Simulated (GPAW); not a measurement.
# ScSi (Cmcm) in GPAW: convergence with plane-wave cutoff (eV)

Aim: find how far plane-wave cutoff (eV) must go before the results for ScSi settle, at LDA. This setting moves, with any that are tied to it; all else stays.

Everything below comes from runs of GPAW 26.7.0. Logs are shortened: lines on timing, memory, paths and dates and some standing lists are left out, and cuts for length are marked. The log counts tension as positive stress, the text compression.

### 1 The structure

Symmetry: Cmcm, No. 63, orthorhombic system. The conventional cell has a = 3.994 Å, b = 9.907 Å, c = 3.667 Å, α = 90.00°, β = 90.00°, γ = 90.00°. Around Sc (site symmetry m2m) lie 7 Si at 2.77 to 2.95 Å. Around Si (site symmetry m2m) lie 2 Si at 2.43 Å and 5 Sc at 2.77 to 2.78 Å.

The cell is a database's computed one.

### 2 With plane-wave cutoff (eV) 200

The input, run.py:

```python
from ase import Atoms
from ase.dft.bandgap import bandgap
from ase.io import write
from ase.units import GPa
from gpaw import GPAW, PW

atoms = Atoms(['Sc', 'Sc', 'Si', 'Si'],
              cell=[[1.9969585645, -4.9534918553, 0.0],
                    [1.9969585645, 4.9534918553, 0.0],
                    [0.0, 0.0, 3.66744889]],
              scaled_positions=[[0.86079297, 0.13920703, 0.25],
                                [0.13920703, 0.86079297, 0.75],
                                [0.58056394, 0.41943606, 0.25],
                                [0.41943606, 0.58056394, 0.75]],
              pbc=True)

calc = GPAW(mode=PW(200),
            xc='LDA',
            kpts={'size': (5, 5, 5), 'gamma': True},
            occupations={'name': 'fermi-dirac', 'width': 0.05},
            nbands=30,
            convergence={'density': 1e-05, 'energy': 1e-05},
            maxiter=100,
            txt='gpaw.txt')
atoms.calc = calc
energy = atoms.get_potential_energy()
forces = atoms.get_forces()
stress = atoms.get_stress()
calc.write('gs.gpw')
write('result.traj', atoms)
print(f'Energy: {energy:.6f} eV')
print('Forces (eV/A):')
print(forces.round(4))
print('Stress (GPa):', (stress / GPa).round(3))
print('Fermi level:', round(calc.get_fermi_level(), 4), 'eV')
print(f'Gap: {bandgap(calc)[0]:.4f} eV, direct: {bandgap(calc, direct=True)[0]:.4f} eV')
```

Potentials or basis: the program's PAW data sets (release 1.2.1) made for this functional, pw.

Command:

```
$ OMP_NUM_THREADS=1 python run.py
```

gpaw.txt:

```text
__  _  _
 | _ |_)|_||  |
 |__||  | ||/\| - 26.7.0

Input parameters:
  mode=PW(ecut=200.0),
  convergence={'density': 1e-05, 'energy': 1e-05},
  kpts=MonkhorstPack(size=(5, 5, 5), gamma=True),
  maxiter=100,
  nbands=30,
  occupations=Occupations(name='fermi-dirac', width=0.05),
  xc=XC(name='LDA')

Diagonalizing LCAO Hamiltonian
Converting LCAO to pw mode

            Sc
          Si

         Si
       Sc

Atoms  # Å, Bohr magnetons
|   | symbol |        x |         y |        z |    initial magnetic moments |
|---|--------|----------|-----------|----------|-----------------------------|
| 0 |     Sc | 1.996959 | -3.574370 | 0.916862 | ( 0.0000,  0.0000,  0.0000) |
| 1 |     Sc | 1.996959 |  3.574370 | 2.750587 | ( 0.0000,  0.0000,  0.0000) |
| 2 |     Si | 1.996959 | -0.798146 | 0.916862 | ( 0.0000,  0.0000,  0.0000) |
| 3 |     Si | 1.996959 |  0.798146 | 2.750587 | ( 0.0000,  0.0000,  0.0000) |

Unit cell  # Å
| periodic |        x |         y |        z |  lengths |     angles |
|----------|----------|-----------|----------|----------|------------|
|      yes | 1.996959 | -4.953492 | 0.000000 | 5.340873 |  90.000000 |
|      yes | 1.996959 |  4.953492 | 0.000000 | 5.340873 |  90.000000 |
|      yes | 0.000000 |  0.000000 | 3.667449 | 3.667449 | 136.087173 |

Number of symmetries: 4
Symmetry operations  # r_c * U_cc + t_c -> r_c
|   | kind |            matrix            |
|---|------|------------------------------|
| 0 |  E   |  1, 0, 0,  0, 1, 0,  0, 0, 1 |
| 1 |  C2  |  0, 1, 0,  1, 0, 0,  0, 0,-1 |
| 2 |  σ   |  0,-1, 0, -1, 0, 0,  0, 0, 1 |
| 3 |  i   | -1, 0, 0,  0,-1, 0,  0, 0,-1 |

BZ-sampling:
  Number of BZ points: 125
  Number of IBZ points: 39

  Monkhorst-Pack size: [5, 5, 5]
  Monkhorst-Pack shift: [0, 0, 0]

K-points  # in reciprocal-cell coordinates
|     |                                coordinates |     weight |
|-----|--------------------------------------------|------------|
|   0 | (  0.00000000,   0.00000000,   0.00000000) | 0.00800000 |
|   1 | (  0.00000000,   0.00000000,   0.20000000) | 0.01600000 |
|   2 | (  0.00000000,   0.00000000,   0.40000000) | 0.01600000 |
|   3 | (  0.20000000,  -0.20000000,  -0.40000000) | 0.01600000 |
|   4 | (  0.20000000,  -0.20000000,  -0.20000000) | 0.01600000 |
|   5 | (  0.20000000,  -0.20000000,   0.00000000) | 0.01600000 |
|   6 | (  0.20000000,  -0.20000000,   0.20000000) | 0.01600000 |
|   7 | (  0.20000000,  -0.20000000,   0.40000000) | 0.01600000 |
|   8 | (  0.20000000,   0.00000000,  -0.40000000) | 0.03200000 |
|   9 | (  0.20000000,   0.00000000,  -0.20000000) | 0.03200000 |
| ... |                                            |            |
|  38 | (  0.40000000,   0.40000000,   0.40000000) | 0.03200000 |

Plane wave coefficients: 477
Cutoff: 200.0 eV

Spin-components: 1 (collinear spins)
Bands:           30
Projectors:      22
Spin-degeneracy: 2
Datatype:        complex128

Parallelization:
  kpt:    1
  domain: 1
  band:   1

Density:
  Valence electrons: 30.0
  Components: 1
  Grid points: [18 18 12]
  Charge: 0.0  # |e|

Potential:
  Grid points: [18 18 12]

species:
  Sc:
    name:    Scandium
    Z:       21.0
    valence: 11
    core:    10
    charge:  0.0  # [|e|]
    compensation charges:
      type: gauss
      rc: 0.39  # [Å]
      lmax: 2
    cutoffs:
      filter: 2.14  # [Å]
      core: 1.08  # [Å]
    projectors
    | kind |    occ | energy [eV] | rcut [Å] |
    |------|--------|-------------|----------|
    |   3s |  2.000 |     -54.706 |    1.228 |
    |   4s |  2.000 |      -4.292 |    1.228 |
    |   3p |  6.000 |     -33.568 |    1.281 |
    |   4p |  0.000 |      -1.520 |    1.281 |
    |   3d |  1.000 |      -3.425 |    1.196 |
    |    d |        |      23.786 |    1.196 |

    Using partial waves for Sc as LCAO basis

  Si:
    name:    Silicon
    Z:       14.0
    valence: 4
    core:    10
    charge:  0.0  # [|e|]
    compensation charges:
      type: gauss
      rc: 0.33  # [Å]
      lmax: 2
    cutoffs:
      filter: 1.86  # [Å]
      core: 2.06  # [Å]
    projectors
    | kind |    occ | energy [eV] | rcut [Å] |
    |------|--------|-------------|----------|
    |   3s |  2.000 |     -10.878 |    1.058 |
    |   3p |  2.000 |      -4.162 |    1.058 |
    |    s |        |      16.334 |    1.058 |
    |    p |        |      23.049 |    1.058 |
    |    d |        |       0.000 |    1.058 |

    Using partial waves for Si as LCAO basis

Reference energy: -57200.682791  # eV

eigensolver:
  PPCG
  Converge bands: occupied
  niter=2

density mixing:
  MSR1-Mixer
  Pratt-step length: 0.05
  Maximum mixing coefficient: 0.75
  Old densities: 10
  SVD Regularization: 0.005
  Good broyden scale: 1.0
  Trust region scale: 1.0
  Backstep threshold: 4.0
  History deletion threshold: 6.0
  Fourier metric: weight=20.0, sigma=0.015

occupation numbers:
  Fermi-Dirac:
    width: 0.0500  # eV

poisson solver:
  ecut: 1600.0  # eV

xc functional:
  name: None

convergence criteria:
- Maximum integral of absolute [dens]ity change: 1e-05 electrons / valence electron
- Maximum [total energy] change in last 3 cyles: 1e-05 eV / valence electron
- Maximum integral of absolute [eigenst]ate change: 4e-08 eV^2 / valence electron
maximum number of iterations: 100

SCF iterations
|iter     | |      energy | eigst |  dens |
|---------|-|-------------|-------|-------|
|iter:   1| |  -25.376821 | -0.18 |       |
|iter:   2| |  -25.281428 | -2.21 | -1.24 |
|iter:   3| |  -25.044130 | -1.66 | -1.29 |
|iter:   4| |  -25.052949 | -2.99 | -1.75 |
|iter:   5| |  -25.056456 | -3.90 | -2.04 |
|iter:   6| |  -25.056373 | -4.56 | -2.92 |
|iter:   7| |  -25.056368c| -5.85 | -3.57 |
|iter:   8| |  -25.056368c| -7.43c| -4.06 |
|iter:   9| |  -25.056368c| -8.47c| -4.63 |
|iter:  10| |  -25.056368c| -8.41c| -5.39c|

Converged in 10 steps
Energy contributions relative to reference atoms: (reference = -57200.682791)

Energy contributions:
  Kinetic:          26.764196
  Coulomb:         -21.812363
  Zero:             -0.661130
  External:          0.000000
  Xc:              -29.338387
  Entropy:          -0.017369
  Spinorbit:         0.000000
  ----------------------------
  Free energy:     -25.065053
  Extrapolated:    -25.056368

dipole moment: (-0.000005, 0.000000, -0.000005)  # |e|*Ang

Fermi level: 7.083
Eigenvalues  # (at kpt = [0.000, 0.000, 0.000])
| band index |      eig [eV] | occ [0-2] |
|------------|---------------|-----------|
|          0 |       -41.561 |     2.000 |
|        ... |               |           |
|          6 |       -20.365 |     2.000 |
|          7 |       -20.346 |     2.000 |
|          8 |        -3.690 |     2.000 |
|          9 |         1.322 |     2.000 |
|         10 |         4.034 |     2.000 |
|         11 |         5.000 |     2.000 |
[... 8 lines left out ...]
|         20 |        10.084 |     0.000 |
|         21 |        10.551 |     0.000 |
|        ... |               |           |
|         29 |        16.160 |     0.000 |

No gap
No difference between direct/indirect transitions

Forces  # eV/Ang
|       x |        y |        z |
|---------|----------|----------|
| 0.00000 | -0.09954 | -0.00000 |  # Sc   0
| 0.00000 |  0.09954 |  0.00000 |  # Sc   1
| 0.00000 | -0.09861 | -0.00000 |  # Si   2
| 0.00000 |  0.09861 |  0.00000 |  # Si   3

Stress tensor  # eV/Ang^3
|         x |         y |         z |
|-----------|-----------|-----------|
|  0.074874 | -0.000000 |  0.000000 |
| -0.000000 |  0.071326 | -0.000000 |
|  0.000000 | -0.000000 |  0.062721 |

# Writing to gs.gpw (mode='')
```

stdout:

```text
Energy: -25.056368 eV
Forces (eV/A):
[[ 0.     -0.0995 -0.    ]
 [ 0.      0.0995  0.    ]
 [ 0.     -0.0986 -0.    ]
 [ 0.      0.0986  0.    ]]
Stress (GPa): [11.996 11.428 10.049 -0.     0.    -0.   ]
Fermi level: 7.0832 eV
Gap: 0.0000 eV, direct: 0.0000 eV
```

Run time: 16 s. Hardware: 1 thread of Arm Neoverse V1, shared host; peak memory 0.14 GiB.

Results:

```
Free energy            : -25.0651 eV
Pressure               : -11.2 GPa
Largest force          : 0.100 eV/Å
Band gap on the k mesh : none (metal or under the smearing width)
```

### 3 With plane-wave cutoff (eV) 250

run.py: that of step 2 with these lines changed.

```diff
@@ -16,3 +16,3 @@
 
-calc = GPAW(mode=PW(200),
+calc = GPAW(mode=PW(250),
             xc='LDA',
```

Potentials or basis: the program's PAW data sets (release 1.2.1) made for this functional, pw.

Command:

```
$ OMP_NUM_THREADS=1 python run.py
```

It took 17 s on 1 thread of Arm Neoverse V1, shared host; peak memory 0.15 GiB.

Results:

* Free energy: -25.6573 eV
* Pressure: -8.0 GPa
* Largest force: 0.098 eV/Å
* Band gap on the k mesh: none (metal or under the smearing width)

### 4 With plane-wave cutoff (eV) 300

run.py: that of step 3 with these lines changed.

```diff
@@ -16,3 +16,3 @@
 
-calc = GPAW(mode=PW(250),
+calc = GPAW(mode=PW(300),
             xc='LDA',
```

Command:

```
$ OMP_NUM_THREADS=1 python run.py
```

Wall time 27 s (1 thread of Arm Neoverse V1, shared host); peak memory 0.16 GiB.

Results:

- Free energy: -25.8508 eV
- Pressure: -6.4 GPa
- Largest force: 0.096 eV/Å
- Band gap on the k mesh: none (metal or under the smearing width)

### 5 With plane-wave cutoff (eV) 350

run.py: that of step 4 with these lines changed.

```diff
@@ -16,3 +16,3 @@
 
-calc = GPAW(mode=PW(300),
+calc = GPAW(mode=PW(350),
             xc='LDA',
```

Command:

```
$ OMP_NUM_THREADS=1 python run.py
```

Run time: 29 s. Hardware: 1 thread of Arm Neoverse V1, shared host; peak memory 0.16 GiB.

Results:

* Free energy: -25.9079 eV
* Pressure: -5.8 GPa
* Largest force: 0.096 eV/Å
* Band gap on the k mesh: none (metal or under the smearing width)

### 6 With plane-wave cutoff (eV) 400

run.py: that of step 5 with these lines changed.

```diff
@@ -16,3 +16,3 @@
 
-calc = GPAW(mode=PW(350),
+calc = GPAW(mode=PW(400),
             xc='LDA',
```

Potentials or basis: the program's PAW data sets (release 1.2.1) made for this functional, pw.

Command:

```
$ OMP_NUM_THREADS=1 python run.py
```

It took 34 s on 1 thread of Arm Neoverse V1, shared host; peak memory 0.17 GiB.

Results:

```yaml
Free_energy: -25.9270 eV
Pressure: -5.6 GPa
Largest_force: 0.094 eV/Å
Band_gap_on_the_k_mesh: none (metal or under the smearing width)
```

### 7 With plane-wave cutoff (eV) 500

run.py: that of step 6 with these lines changed.

```diff
@@ -16,3 +16,3 @@
 
-calc = GPAW(mode=PW(400),
+calc = GPAW(mode=PW(500),
             xc='LDA',
```

Command:

```
$ OMP_NUM_THREADS=1 python run.py
```

Wall time 47 s (1 thread of Arm Neoverse V1, shared host); peak memory 0.2 GiB.

The run converged. Its results:

| Property | Result |
| --- | --- |
| Free energy | -25.9398 eV |
| Pressure | -5.5 GPa |
| Largest force | 0.095 eV/Å |
| Band gap on the k mesh | none (metal or under the smearing width) |

### 8 With plane-wave cutoff (eV) 600

run.py: that of step 7 with these lines changed.

```diff
@@ -16,3 +16,3 @@
 
-calc = GPAW(mode=PW(500),
+calc = GPAW(mode=PW(600),
             xc='LDA',
```

Command:

```
$ OMP_NUM_THREADS=1 python run.py
```

Run time: 57 s. Hardware: 1 thread of Arm Neoverse V1, shared host; peak memory 0.22 GiB.

Results (log left out):

* Free energy: -25.9439 eV
* Pressure: -5.5 GPa
* Largest force: 0.095 eV/Å
* Band gap on the k mesh: none (metal or under the smearing width)

### 9 With plane-wave cutoff (eV) 800

run.py: that of step 8 with these lines changed.

```diff
@@ -16,3 +16,3 @@
 
-calc = GPAW(mode=PW(600),
+calc = GPAW(mode=PW(800),
             xc='LDA',
```

Potentials or basis: the program's PAW data sets (release 1.2.1) made for this functional, pw.

Command:

```
$ OMP_NUM_THREADS=1 python run.py
```

Wall time 98 s (1 thread of Arm Neoverse V1, shared host); peak memory 0.27 GiB.

It converged, with:

```
Free energy            : -25.9456 eV
Pressure               : -5.5 GPa
Largest force          : 0.095 eV/Å
Band gap on the k mesh : none (metal or under the smearing width)
```

### 10 With plane-wave cutoff (eV) 1000

run.py: that of step 9 with these lines changed.

```diff
@@ -16,3 +16,3 @@
 
-calc = GPAW(mode=PW(800),
+calc = GPAW(mode=PW(1000),
             xc='LDA',
```

Command:

```
$ OMP_NUM_THREADS=1 python run.py
```

Wall time 2.2 min (1 thread of Arm Neoverse V1, shared host); peak memory 0.34 GiB.

Results (log left out):

* Free energy: -25.9458 eV
* Pressure: -5.5 GPa
* Largest force: 0.095 eV/Å
* Band gap on the k mesh: none (metal or under the smearing width)

### 11 The series at a glance

```csv
plane-wave cutoff (eV),"energy less the tightest run, at zero smearing (meV/atom)",pressure (GPa),largest force (eV/Å),SCF cycles,CPU time (s),peak memory (GiB)
200,220.20,-11.16,0.100,10,16,0.14
250,72.11,-8.03,0.098,10,17,0.15
300,23.74,-6.39,0.096,10,27,0.16
350,9.46,-5.79,0.096,10,29,0.16
400,4.70,-5.60,0.094,10,34,0.17
500,1.50,-5.51,0.095,10,47,0.2
600,0.47,-5.48,0.095,10,57,0.22
800,0.05,-5.46,0.095,10,98,0.27
1000,0.00,-5.46,0.095,10,130,0.34
```

Against the tightest run, the energy stays within 1 meV/atom from 600 on; the pressure stays within 0.1 GPa from 500 on; the largest force stays within 0.005 eV/Å from 200 on. The tightest run that finished is the yardstick and may itself not be fully converged.
